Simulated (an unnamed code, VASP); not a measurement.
# Ta2Cd2O7: VASP beside the unnamed code, part 2 of 2

Wanted: the spread between two codes on one cell, functional and k mesh. The two relaxations start from unlike cells of this crystal (the structure described is the unnamed code's start), so only their ends are compared.

VASP 6.6.1 and the unnamed code.

So far: Set-up; the unnamed code: relaxation of cell and atoms, BLYP.

### 3. VASP: relaxation of cell and atoms, BLYP

Level of this step: BLYP; plane waves and PAW (Ta_pv, Cd, O) (VASP).

Its own start cell and the same functional (in two slightly different forms), mesh and smearing now go to VASP, with its own data sets.

Lines of VASP's logs that name or quote its potential files are left out.

File INCAR:

```
SYSTEM = Ta2Cd2O7
PREC = Accurate
ENCUT = 600
EDIFF = 1E-07
NELM = 120
ISMEAR = 0
SIGMA = 0.02
LREAL = .FALSE.
ALGO = Normal
GGA = B5
ALDAX = 1
AGGAX = 1
AGGAC = 1
ALDAC = 0
NBANDS = 110
LASPH = .TRUE.
LORBIT = 11
LWAVE = .FALSE.
LCHARG = .FALSE.
ISIF = 3
IBRION = 2
NSW = 80
EDIFFG = -0.005
GGA_COMPAT = .FALSE.
NELMIN = 4
EFERMI = MIDGAP
KPAR = 4
```

File POSCAR:

```
Ta2Cd2O7
1.0
    0.0000000000      5.3117672139      5.3117672139
    5.3117672139      0.0000000000      5.3117672139
    5.3117672139      5.3117672139      0.0000000000
Ta Cd O
4 4 14
Direct
    0.1250000000      0.1250000000      0.1250000000
    0.6250000000      0.1250000000      0.1250000000
    0.1250000000      0.1250000000      0.6250000000
    0.1250000000      0.6250000000      0.1250000000
    0.6250000000      0.6250000000      0.6250000000
    0.1250000000      0.6250000000      0.6250000000
    0.6250000000      0.6250000000      0.1250000000
    0.6250000000      0.1250000000      0.6250000000
    0.5000000000      0.5000000000      0.5000000000
    0.7500000000      0.7500000000      0.7500000000
    0.8093308573      0.1906691427      0.1906691427
    0.4406691427      0.0593308573      0.4406691427
    0.1906691427      0.8093308573      0.8093308573
    0.0593308573      0.4406691427      0.0593308573
    0.1906691427      0.8093308573      0.1906691427
    0.4406691427      0.4406691427      0.0593308573
    0.8093308573      0.1906691427      0.8093308573
    0.0593308573      0.0593308573      0.4406691427
    0.4406691427      0.0593308573      0.0593308573
    0.1906691427      0.1906691427      0.8093308573
    0.0593308573      0.4406691427      0.4406691427
    0.8093308573      0.8093308573      0.1906691427
```

File KPOINTS:

```
Automatic mesh
0
Gamma
4 4 4
0 0 0
```

PAW data sets: Ta_pv, Cd and O (PBE family, release 64).

On the command line:

```sh
$ mpirun -np 4 vasp_std
```

Numbers of over 12 decimals in the logs are rounded to 6 here.

What it wrote:

```text
[banner, memory and clock lines left out]
running    4 mpi-ranks, on    1 nodes
 distrk:  each k-point on    1 cores,    4 groups
 distr:  one band on    1 cores,    1 groups

 POSCAR found type information on POSCAR TaCdO
 POSCAR found :  3 types and      22 ions
|                                                                             |
|               ----> ADVICE to this user running VASP <----                  |
|                                                                             |
|     You have a (more or less) 'large supercell' and for larger cells it     |
|     might be more efficient to use real-space projection operators.         |
|     Therefore, try LREAL= Auto in the INCAR file.                           |
|     Mind: For very accurate calculation, you might also keep the            |
|     reciprocal projection scheme (i.e. LREAL=.FALSE.).                      |
|                                                                             |

|                                                                             |
|               ----> ADVICE to this user running VASP <----                  |
|                                                                             |
|     You enforced a specific xc type in the INCAR file but a different       |
|     [... a line on the potential file left out ...]
|     I HOPE YOU KNOW WHAT YOU ARE DOING!                                     |
|                                                                             |

 LDA part: xc-table for (Slater(with rela. corr.)+VWN5), standard interpolation
 POSCAR, INCAR and KPOINTS ok, starting setup
 FFT: planning ... GRIDC
 FFT: planning ... GRID_SOFT
 FFT: planning ... GRID
 WAVECAR not read
 entering main loop
       N       E                     dE             d eps       ncg     rms          rms(c)
DAV:   1     0.183913837538E+04    0.18391E+04   -0.10399E+05  1760   0.180E+03
DAV:   2    -0.242886797797E+02   -0.18634E+04   -0.17635E+04  1928   0.486E+02
DAV:   3    -0.200823529737E+03   -0.17653E+03   -0.17438E+03  2016   0.152E+02
DAV:   4    -0.204432843408E+03   -0.36093E+01   -0.35966E+01  1992   0.233E+01
DAV:   5    -0.204482971193E+03   -0.50128E-01   -0.50105E-01  1978   0.258E+00    0.675E+01
DAV:   6    -0.161900974795E+03    0.42582E+02   -0.21334E+02  2274   0.739E+01    0.268E+01
DAV:   7    -0.161197699333E+03    0.70328E+00   -0.17724E+01  1964   0.173E+01    0.176E+01
DAV:   8    -0.160778809997E+03    0.41889E+00   -0.22869E+00  2084   0.751E+00    0.432E+00
DAV:   9    -0.160664876214E+03    0.11393E+00   -0.44721E-01  2232   0.296E+00    0.153E+00
DAV:  10    -0.160662548275E+03    0.23279E-02   -0.70021E-02  1832   0.942E-01    0.586E-01
DAV:  11    -0.160663185277E+03   -0.63700E-03   -0.10979E-02  1992   0.402E-01    0.212E-01
DAV:  12    -0.160663505421E+03   -0.32014E-03   -0.18516E-03  2120   0.201E-01    0.706E-02
DAV:  13    -0.160663560574E+03   -0.55153E-04   -0.29230E-04  1872   0.642E-02    0.298E-02
DAV:  14    -0.160663559457E+03    0.11168E-05   -0.46874E-05  1970   0.254E-02    0.109E-02
DAV:  15    -0.160663559836E+03   -0.37922E-06   -0.22546E-06  1992   0.596E-03    0.350E-03
DAV:  16    -0.160663559782E+03    0.54377E-07   -0.34684E-07  1628   0.244E-03
   1 F= -.16066356E+03 E0= -.16066356E+03  d E =-.160664E+03
[...]
2 F= -.16066352E+03 E0= -.16066352E+03  d E =0.441697E-04
[...]
3 F= -.16066360E+03 E0= -.16066360E+03  d E =-.441445E-04
[...]
4 F= -.16066360E+03 E0= -.16066360E+03  d E =-.432778E-04
 curvature:  -0.24 expect dE=-0.748E-05 dE for cont linesearch -0.175E-08
 trial: gam= 0.11901 g(F)=  0.305E-04 g(S)=  0.449E-06 ort = 0.134E-05 (trialstep = 0.898E+00)
 search vector abs. value=  0.348E-04
 bond charge predicted
       N       E                     dE             d eps       ncg     rms          rms(c)
DAV:   1    -0.160663622917E+03   -0.19939E-04   -0.76606E-03  1864   0.288E-01    0.255E-02
DAV:   2    -0.160663621792E+03    0.11254E-05   -0.16028E-04  1976   0.437E-02    0.129E-02
DAV:   3    -0.160663618900E+03    0.28915E-05   -0.49586E-06  2008   0.102E-02    0.831E-03
DAV:   4    -0.160663618822E+03    0.77813E-07   -0.19535E-06  2008   0.491E-03    0.396E-03
DAV:   5    -0.160663619008E+03   -0.18580E-06   -0.23750E-07  1354   0.186E-03    0.184E-03
DAV:   6    -0.160663619145E+03   -0.13645E-06   -0.36652E-08  1018   0.681E-04    0.291E-04
DAV:   7    -0.160663619129E+03    0.15494E-07   -0.55089E-09   988   0.263E-04
   5 F= -.16066362E+03 E0= -.16066362E+03  d E =-.160694E-04
 trial-energy change:   -0.000016  1 .order   -0.000021   -0.000028   -0.000013
 step:   1.7062(harm=  1.7062)  dis= 0.00062  next Energy=  -160.663630 (dE=-0.265E-04)
 reached required accuracy - stopping structural energy minimisation
```

OUTCAR, selected parts (step 3):

```text
ion  position               nearest neighbor table
   1  0.125  0.125  0.125-  11 2.00  14 2.00  15 2.00  18 2.00  19 2.00  20 2.00
   2  0.625  0.125  0.125-  11 2.00  12 2.00  16 2.00  17 2.00  19 2.00  22 2.00
   3  0.125  0.125  0.625-  12 2.00  13 2.00  17 2.00  18 2.00  20 2.00  21 2.00
   4  0.125  0.625  0.125-  13 2.00  14 2.00  15 2.00  16 2.00  21 2.00  22 2.00
   5  0.625  0.625  0.625-   9 2.30  10 2.30  12 2.71  13 2.71  16 2.71  17 2.71  21 2.71  22 2.71
                             8 3.76   6 3.76   7 3.76   7 3.76   8 3.76   6 3.76
   6  0.125  0.625  0.625-   9 2.30  10 2.30  13 2.71  18 2.71  20 2.71  21 2.71  15 2.71  14 2.71
                             5 3.76   7 3.76   8 3.76   5 3.76   7 3.76   8 3.76
   7  0.625  0.625  0.125-   9 2.30  10 2.30  11 2.71  14 2.71  15 2.71  16 2.71  19 2.71  22 2.71
                             5 3.76   5 3.76   6 3.76   8 3.76   8 3.76   6 3.76
   8  0.625  0.125  0.625-   9 2.30  10 2.30  12 2.71  17 2.71  18 2.71  20 2.71  19 2.71  11 2.71
                             5 3.76   7 3.76   5 3.76   6 3.76   7 3.76   6 3.76
   9  0.500  0.500  0.500-   5 2.30   6 2.30   7 2.30   8 2.30
  10  0.750  0.750  0.750-   5 2.30   6 2.30   7 2.30   8 2.30
  11  0.809  0.191  0.191-   1 2.00   2 2.00   7 2.71   8 2.71
  12  0.441  0.059  0.441-   2 2.00   3 2.00   5 2.71   8 2.71
  13  0.191  0.809  0.809-   3 2.00   4 2.00   5 2.71   6 2.71
  14  0.059  0.441  0.059-   1 2.00   4 2.00   7 2.71   6 2.71
  15  0.191  0.809  0.191-   1 2.00   4 2.00   7 2.71   6 2.71
  16  0.441  0.441  0.059-   2 2.00   4 2.00   5 2.71   7 2.71
  17  0.809  0.191  0.809-   2 2.00   3 2.00   5 2.71   8 2.71
  18  0.059  0.059  0.441-   1 2.00   3 2.00   6 2.71   8 2.71
  19  0.441  0.059  0.059-   1 2.00   2 2.00   7 2.71   8 2.71
  20  0.191  0.191  0.809-   1 2.00   3 2.00   6 2.71   8 2.71
  21  0.059  0.441  0.441-   3 2.00   4 2.00   5 2.71   6 2.71
  22  0.809  0.809  0.191-   2 2.00   4 2.00   5 2.71   7 2.71

  LATTYP: Found a face centered cubic cell.
 ALAT       =    10.6235344278

 Subroutine GETGRP returns: Found 48 space group operations
 (whereof 24 operations were pure point group operations)

The static configuration has the point symmetry T_d .
 The point group associated with its full space group is O_h .

 Found      8 irreducible k-points:

   k-points           NKPTS =      8   k-points in BZ     NKDIM =      8   number of bands    NBANDS=    110

   dimension x,y,z NGX =    60 NGY =   60 NGZ =   60
   dimension x,y,z NGXF=   120 NGYF=  120 NGZF=  120

   ENCUT  =  600.0 eV  44.10 Ry    6.64 a.u.  15.00 15.00 15.00*2*pi/ulx,y,z

   NELECT =     176.0000    total number of electrons

 k-points in reciprocal lattice and weights: Automatic mesh
   0.00000000  0.00000000  0.00000000       0.016
   0.25000000  0.00000000  0.00000000       0.125
   0.50000000  0.00000000  0.00000000       0.062
   0.25000000  0.25000000  0.00000000       0.094
   0.50000000  0.25000000  0.00000000       0.375
  -0.25000000  0.25000000  0.00000000       0.188
   0.50000000  0.50000000  0.00000000       0.047
  -0.25000000  0.50000000  0.25000000       0.094

 average (electrostatic) potential at core
       1 -41.4836       2 -41.4836       3 -41.4836       4 -41.4836       5 -38.3435
       6 -38.3435       7 -38.3435       8 -38.3435       9 -72.0788      10 -72.0788
      11 -72.3276      12 -72.3276      13 -72.3276      14 -72.3276      15 -72.3276
      16 -72.3276      17 -72.3276      18 -72.3276      19 -72.3276      20 -72.3276
      21 -72.3276      22 -72.3276

 E-fermi :   2.1412

 k-point     1 :       0.0000    0.0000    0.0000
  band No.  band energies     occupation
    ...
     84       0.5643      2.00000
     85       0.5643      2.00000
     86       0.8474      2.00000
     87       0.8474      2.00000
     88       0.8474      2.00000
     89       3.1211      0.00000
     90       4.9497      0.00000
     91       4.9497      0.00000
     92       5.2625      0.00000
     93       5.2625      0.00000
    ...

 k-point     2 :       0.2500    0.0000    0.0000
  band No.  band energies     occupation
    ...
     84       0.7992      2.00000
     85       0.7992      2.00000
     86       0.8268      2.00000
     87       1.0214      2.00000
     88       1.0214      2.00000
     89       3.7259      0.00000
     90       5.1305      0.00000
     91       5.1305      0.00000
     92       5.3750      0.00000
     93       5.3750      0.00000
    ...

 k-point     3 :       0.5000    0.0000    0.0000
  band No.  band energies     occupation
    ...
     84       0.9189      2.00000
     85       0.9189      2.00000
     86       1.1037      2.00000
     87       1.1612      2.00000
     88       1.1612      2.00000
     89       4.4577      0.00000
     90       5.0868      0.00000
     91       5.2080      0.00000
     92       5.2080      0.00000
     93       5.2570      0.00000
    ...

  Total        0.0045202      0.0045202      0.0045202      0.0000000      0.0000000      0.0000000
  in kB        0.0241785      0.0241785      0.0241785      0.0000000      0.0000000      0.0000000
  external PRESSURE =       0.0241785 kB  Pullay stress =       0.0000000 kB

  energy-cutoff  :      600.00
  volume of cell :      299.53
      direct lattice vectors                 reciprocal lattice vectors
     0.000000000  5.310519690  5.310519690    -0.094152744  0.094152744  0.094152744
     5.310519690 -0.000000000  5.310519690     0.094152744 -0.094152744  0.094152744
     5.310519690  5.310519690  0.000000000     0.094152744  0.094152744 -0.094152744

 POSITION                                       TOTAL-FORCE (eV/Angst)
 -----------------------------------------------------------------------------------
      1.32763      1.32763      1.32763         0.000000      0.000000      0.000000
      1.32763      3.98289      3.98289         0.000000      0.000000      0.000000
      3.98289      3.98289      1.32763         0.000000      0.000000      0.000000
      3.98289      1.32763      3.98289         0.000000      0.000000      0.000000
      6.63815      6.63815      6.63815         0.000000      0.000000      0.000000
      6.63815      3.98289      3.98289         0.000000      0.000000      0.000000
      3.98289      3.98289      6.63815         0.000000      0.000000      0.000000
      3.98289      6.63815      3.98289         0.000000      0.000000      0.000000
      5.31052      5.31052      5.31052         0.000000      0.000000      0.000000
      7.96578      7.96578      7.96578         0.000000      0.000000      0.000000
      2.02550      5.31052      5.31052         0.003451      0.000000      0.000000
      2.65526      4.68076      2.65526         0.000000      0.003451      0.000000
      8.59554      5.31052      5.31052        -0.003451      0.000000      0.000000
      2.65526      0.62976      2.65526         0.000000     -0.003451      0.000000
      5.31052      2.02550      5.31052         0.000000      0.003451      0.000000
      2.65526      2.65526      4.68076         0.000000      0.000000      0.003451
      5.31052      8.59554      5.31052         0.000000     -0.003451      0.000000
      2.65526      2.65526      0.62976         0.000000      0.000000     -0.003451
      0.62976      2.65526      2.65526        -0.003451      0.000000      0.000000
      5.31052      5.31052      2.02550         0.000000      0.000000      0.003451
      4.68076      2.65526      2.65526         0.003451      0.000000      0.000000
      5.31052      5.31052      8.59554         0.000000      0.000000     -0.003451
 -----------------------------------------------------------------------------------
    total drift:                                0.000000      0.000000      0.000000

  FREE ENERGIE OF THE ION-ELECTRON SYSTEM (eV)
  ---------------------------------------------------
  free  energy   TOTEN  =      -160.6636191292 eV

  energy  without entropy=     -160.6636191292  energy(sigma->0) =     -160.66361913

 reached required accuracy - stopping structural energy minimisation

 total charge
# of ion       s       p       d       tot
------------------------------------------
    1        0.338   6.337   2.006   8.681
    2        0.338   6.337   2.006   8.681
    3        0.338   6.337   2.006   8.681
    4        0.338   6.337   2.006   8.681
    5        0.305   0.167   9.630  10.103
    6        0.305   0.167   9.630  10.103
    7        0.305   0.167   9.630  10.103
    8        0.305   0.167   9.630  10.103
    9        1.549   3.330   0.000   4.879
   10        1.549   3.330   0.000   4.879
   11        1.557   3.512   0.000   5.068
   12        1.557   3.512   0.000   5.068
   13        1.557   3.512   0.000   5.068
   14        1.557   3.512   0.000   5.068
   15        1.557   3.512   0.000   5.068
   16        1.557   3.512   0.000   5.068
   17        1.557   3.512   0.000   5.068
   18        1.557   3.512   0.000   5.068
   19        1.557   3.512   0.000   5.068
   20        1.557   3.512   0.000   5.068
   21        1.557   3.512   0.000   5.068
   22        1.557   3.512   0.000   5.068
--------------------------------------------------
tot         24.351  74.818  46.542 145.712

[... 3 further parts left out ...]
```

CONTCAR:

```
Ta2Cd2O7
   1.00000000000000
     0.0000000000000000    5.3105196901376566    5.3105196901376566
     5.3105196901376566   -0.0000000000000000    5.3105196901376566
     5.3105196901376566    5.3105196901376566    0.0000000000000000
  Ta              Cd              O
     4     4    14
Direct
     0.1250000000000000    0.1250000000000000    0.1250000000000000
     0.6250000000000000    0.1250000000000000    0.1250000000000000
     0.1250000000000000    0.1250000000000000    0.6250000000000000
     0.1250000000000000    0.6250000000000000    0.1250000000000000
     0.6250000000000000    0.6250000000000000    0.6250000000000000
     0.1250000000000000    0.6250000000000000    0.6250000000000000
     0.6250000000000000    0.6250000000000000    0.1250000000000000
     0.6250000000000000    0.1250000000000000    0.6250000000000000
     0.5000000000000000    0.5000000000000000    0.5000000000000000
     0.7500000000000000    0.7500000000000000    0.7500000000000000
     0.8092936916359491    0.1907063083640509    0.1907063083640509
     0.4407063083640509    0.0592936916359491    0.4407063083640509
     0.1907063083640509    0.8092936916359491    0.8092936916359491
     0.0592936916359491    0.4407063083640509    0.0592936916359491
     0.1907063083640509    0.8092936916359491    0.1907063083640509
     0.4407063083640509    0.4407063083640509    0.0592936916359491
     0.8092936916359491    0.1907063083640509    0.8092936916359491
     0.0592936916359491    0.0592936916359491    0.4407063083640509
     0.4407063083640509    0.0592936916359491    0.0592936916359491
     0.1907063083640509    0.1907063083640509    0.8092936916359491
     0.0592936916359491    0.4407063083640509    0.4407063083640509
     0.8092936916359491    0.8092936916359491    0.1907063083640509
```

The run keeps the 48 symmetry operations of its start, so it cannot find a distortion of lower symmetry.

### 4. Comparison

Known differences besides the potentials themselves: the data sets hold 216 valence electrons in the unnamed code (on its default PAW (the set named soft_2) files) and 176 in VASP; the cutoff is 420 eV in the unnamed code and 600 eV in VASP; the unnamed code makes its cores anew for this functional, VASP keeps those of its PBE data sets; VASP's log shows a relativistic correction to its local exchange, the unnamed code's none. Total energies have different zeros and are not compared.

The two programs side by side:

| quantity | unnamed code | VASP | difference |
| --- | --- | --- | --- |
| volume (Å³) | 297.67 | 299.53 | -0.62 % |
| edge a after relaxation, in the typed setting (Å) | 7.495 | 7.510 | -0.21 % |

### 5. Outcome

* difference in volume (relaxation of cell and atoms, BLYP): -0.62 %

The difference in volume is -0.62 % (relaxation of cell and atoms, BLYP), within the 1.2 % picked in this series as the mark of a large difference, as far as the stopping tolerances let one tell. The data sets hold unlike numbers of valence electrons (216 in the unnamed code and 176 in VASP), so part of the differences may come from the potentials. 2 further pairs of this series are not shown here. Such differences can come from data sets, numerical settings and the points named under the comparisons, not from the functional's error against experiment.

[Lines on the potential files, build, host, timing and source positions are cut from VASP's logs without a mark.]

[Logs are printed without paths, hosts, clocks, repeated set-up lines and the standing remarks that a program may print on its own settings, such as how far it seeks lower states.]

[Hosts, paths, dates, database ids (printed as entryN), source tags and the programs' standing remarks are cut or masked in the printed files.]

[VASP runs that did not converge can be left out without a line of their own.]
